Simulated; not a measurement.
The system is NiTe2 (Melonite).

```
Te Ni
1.0
     3.86100    0.00000    0.00000
    -1.93050    3.34372    0.00000
     0.00000    0.00000    5.29700
Te Ni
2 1
Direct
  0.66667 0.33333 0.75000
  0.33333 0.66667 0.25000
  0.00000 0.00000 0.00000
```

Base run:

```yaml
Program: an electronic-structure code
Functional: r2SCAN
Potentials_or_basis: built-in PAW
Cutoff: "500 eV (not typed: the program's choice for these potentials)"
k_mesh: 8 × 8 × 5
Occupations: fermi-dirac, width 0.05 eV
Spin: collinear spin, ferromagnetic start
Starting_moments: "[0.0, 0.0, 1.0] μB"
Hubbard_terms: Ni d U = 3 eV
```

Its results: band gap on the k mesh none (metal or under the smearing width); pressure 1.1 GPa; net moment 0.38 μB per cell; site moments Te -0.06; Ni +0.60 μB; largest force 0.064 eV/Å.

Q: The run is repeated on the same cell with these changes: hubbard terms from Ni d U = 3 eV to none; hubbard projectors from ortho-atomic (the default) to none. What comes out?

A: Band gap on the k mesh none (metal or under the smearing width); pressure 0.1 GPa; net moment 0.24 μB per cell; site moments Te -0.00; Ni +0.23 μB; largest force 0.218 eV/Å.

Caveats: the magnetic or orbital state may not be the lowest; spin-orbit coupling is left out, which moves the levels of the heavy elements; the PAW data sets come from PBE, with cores solved anew for the run's functional, which leaves a small shift of forces and pressure; the U is typed as a test and isn't derived for this compound (some runs).

Wall times with 3 atoms in the input: r2SCAN band structure, 36 s; r2SCAN+U band structure, 40 s. They ran on 2 threads of Arm Neoverse V2. Launch command: `dft run input.yaml --threads 2 --pin off --max-ram 5632MiB --backend cpu --events-out ev --progress --plain --runs-dir out`. The times give a sense of scale, and aren't a controlled comparison. The hosts were shared, and the program was a development build.
